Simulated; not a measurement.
Write the native input for the program that does the following.

```
Task                : single point
Functional          : PBE
Potentials or basis : built-in PAW
Cutoff              : 420 eV (not typed: the program's choice for these potentials)
k mesh              : 7 × 7 × 7
Occupations         : fermi-dirac, width 0.05 eV
Spin                : no spin polarisation
```

Ba2Cu3Cl2O4:

```xyz
11
Lattice="-2.7585 2.7585 6.9040 2.7585 -2.7585 6.9040 2.7585 2.7585 -6.9040" Properties=species:S:1:pos:R:3 pbc="T T T"
Ba    0.0000    0.0000    8.8371
Ba    0.0000    0.0000    4.9709
Cu    0.0000    0.0000    0.0000
Cu    2.7585    0.0000    0.0000
Cu    0.0000    2.7585    0.0000
Cl    2.7585    0.0000    3.4520
Cl    0.0000    2.7585    3.4520
O    -1.3793    1.3793    6.9040
O     1.3792    1.3793    6.9040
O     1.3793   -1.3793    6.9040
O     1.3793    1.3793    0.0000
```

These files were run (other wordings do the same):

input.yaml

```yaml
crystal:
  lattice:
    - [-2.7585, 2.7585, 6.904]
    - [2.7585, -2.7585, 6.904]
    - [2.7585, 2.7585, -6.904]
  atoms:
    - { symbol: Ba, position: [0.64, 0.64, 0.0] }
    - { symbol: Ba, position: [0.36, 0.36, 0.0] }
    - { symbol: Cu, position: [0.0, 0.0, 0.0] }
    - { symbol: Cu, position: [0.0, 0.5, 0.5] }
    - { symbol: Cu, position: [0.5, 0.0, 0.5] }
    - { symbol: Cl, position: [0.25, 0.75, 0.5] }
    - { symbol: Cl, position: [0.75, 0.25, 0.5] }
    - { symbol: O, position: [0.75, 0.25, 0.0] }
    - { symbol: O, position: [0.75, 0.75, 0.5] }
    - { symbol: O, position: [0.25, 0.75, 0.0] }
    - { symbol: O, position: [0.25, 0.25, 0.5] }
hamiltonian:
  xc: pbe
  pseudopotentials: { kind: paw }
kpoints:
  mp_grid: { grid: [7, 7, 7] }
scf:
  occupations: { method: fermi_dirac, width: 0.05 }
output:
  forces: true
  stress: true
  eigenvalues: true
```

Potentials or basis: built-in PAW.

Run with:

```bash
$ dft run input.yaml --threads 4 --pin off --max-ram 11264MiB --backend cpu --events-out ev --progress --plain --runs-dir out
```

It gave:

```json
{
  "Pressure": "2.0 GPa",
  "Largest force": "0.483 eV/Å",
  "Band gap on the k mesh": "none (metal or under the smearing width)"
}
```

Caveat: an odd number of electrons without spin polarisation forces a metal; a magnetic or distorted state may lie lower; the run has no spin polarisation; semilocal functionals often make such compounds metallic where correlation or magnetic order opens a gap, which also shifts bond lengths.

Wall time 15 s on 4 threads of Arm Neoverse V1 (shared host), peak memory 0.92 GiB.
